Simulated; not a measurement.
A point defect in Ga$_{2}$O$_{3}$

Method: DFT PBE, scalar-relativistic, plane waves, PAW. Settings: 420 eV cutoff, 2×2×2 k-mesh, shifted by half a step, Gaussian smearing of 0.01 eV, collinear spin.

Host crystal, relaxed:

```yaml
crystal:
  lattice:
    - [6.22710, -1.54165, 0.00622]
    - [6.22710, 1.54165, 0.00622]
    - [-1.39798, 0.00000, 5.70894]
  atoms:
    - { symbol: Ga, position: [0.34150, 0.34150, 0.68582] }
    - { symbol: Ga, position: [0.65850, 0.65850, 0.31418] }
    - { symbol: Ga, position: [0.91007, 0.91007, 0.20527] }
    - { symbol: Ga, position: [0.08993, 0.08993, 0.79473] }
    - { symbol: O, position: [0.50398, 0.50398, 0.74331] }
    - { symbol: O, position: [0.49602, 0.49602, 0.25669] }
    - { symbol: O, position: [0.82630, 0.82630, 0.43567] }
    - { symbol: O, position: [0.17370, 0.17370, 0.56433] }
    - { symbol: O, position: [0.16351, 0.16351, 0.10920] }
    - { symbol: O, position: [0.83649, 0.83649, 0.89080] }
```

Supercell of 20 atoms, rows in host cell vectors: -2 2 0; -1 0 0; -1 1 1. Atoms relax at the host's cell from a start displaced at random by 0.06 Å near the defect, so other minima may exist. The cell is small, so energies carry finite-size errors of tenths of an eV. The host's Kohn–Sham gap is 2.01 eV. Atoms are taken from and returned to the elements' standard states.

The defect is a foreign atom on a Ga site at (0.341, 0.341, 0.686) of the host cell.

| charge | E_f at the valence band top (eV) | moment (μB) | largest move (Å) | atoms near the site |
| --- | --- | --- | --- | --- |
| 0 | 1.80 | 5.00 | 0.06 | 2 O at 1.96 Å, 1 O at 1.98 Å, 1 O at 2.09 Å, 1 O at 2.17 Å, 1 O at 2.18 Å |

(1) Which element is it? Judge by the nearest distance in charge 0 and covalent radii.
A. W
B. Na
C. Fe
D. B
E. F

Answers

(1) C. The nearest neighbour is O at 1.96 Å, and the summed covalent radii with O are 1.50 Å for B, 1.23 Å for F, 1.98 Å for Fe, 2.32 Å for Na, 2.28 Å for W, so Fe fits best. Bonds can miss such sums by a tenth of an ångström or more.

Cost: 2 runs of about 6.6 core-minutes in all, on AMD EPYC (Zen 3) (shared hosts).